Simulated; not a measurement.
Several inputs for TaNO

Cell: a COD entry.

Space group C2/m (No. 12); a = 12.9862, b = 3.8909, c = 6.7254 Å, β = 107.41°.

```
site  Wyckoff  site symmetry       x       y       z
 Ta1       4i              m  0.6024  0.0000  0.2063
 Ta3       4i              m  0.3110  0.0000  0.1942
  N5       4i              m  0.7586  0.0000  0.1475
  N7       4i              m  0.4458  0.0000  0.1372
  O9       4i              m  0.1347  0.0000  0.2109
 O11       4i              m  0.3586  0.0000  0.4931
```

One atom of each set is listed; the run and its k-mesh use a cell of 12 atoms with edges of 6.78, 6.78, 6.73 Å.

Reference run. Level of theory: DFT, PBE, plane waves and PAW, scalar-relativistic, 420 eV cutoff, Γ-centred 8×8×5 k-points, Fermi–Dirac smearing 0.02 eV.

It gives V_zz (10²¹ V/m²) Ta3 12.66 (η 0.56), O9 -2.76 (η 0.92), N7 -2.05 (η 0.74), among others. Each of these runs changes the input as listed (caps on SCF iterations aside):

A. scf.algorithm: not typed → direct_min; basis.ecutrho_ratio: not typed → 6; basis.ecutwfc: not typed → 40.4 Ry
B. scf.occupations.width: 0.02 → 0.15; scf.algorithm: not typed → direct_min; basis.ecutwfc: not typed → 18.4 Ry

Task: How does each run end, and how far do the gradients move?

Result: 

| run | Ta3 V_zz (η) | O9 V_zz (η) | N7 V_zz (η) | largest change of a gradient tensor, all atoms | note |
| --- | --- | --- | --- | --- | --- |
| A | 12.67 (0.56) | -2.77 (0.92) | -2.05 (0.74) | 0.02 | converged |
| B | 12.89 (0.53) | -2.32 (0.89) | -1.84 (0.77) | 0.45 | converged; cutoff below the recommended one |

Run B moves them most, on O9 (V_zz from -2.76 to -2.32); against its own size the tensor moves most on N5 among sites above 0.3 (by 0.12, V_zz from -0.49 to -0.39).

Run B changes scf.occupations, basis.ecutwfc together, so the table can't tell their shares apart.

On the reference run: At this cell the principal stresses reach 7 GPa in size with PBE, which can matter for small gradients. The largest force is 0.5 eV/Å, so the atoms aren't at the calculated equilibrium and relaxing them would move these values. Without spin–orbit coupling the gradients at and beside Ta can be off by some per cent, at some sites by more. With these PAW files V_zz is typically within 2 to 3 % of all-electron values, but misses above 10 % occur on Ta.

Time and hardware: 3 timed runs behind this (inputs of 12 atoms) took 10 to 75 s of wall time each, on 4 threads of Intel Xeon 6975P-C (Granite Rapids). Launch command: `dft run input.yaml --threads 4 --pin off --max-ram 8192MiB --backend cpu --events-out ev --progress --plain --runs-dir out`. The hosts were shared with other jobs. The program was a development build.
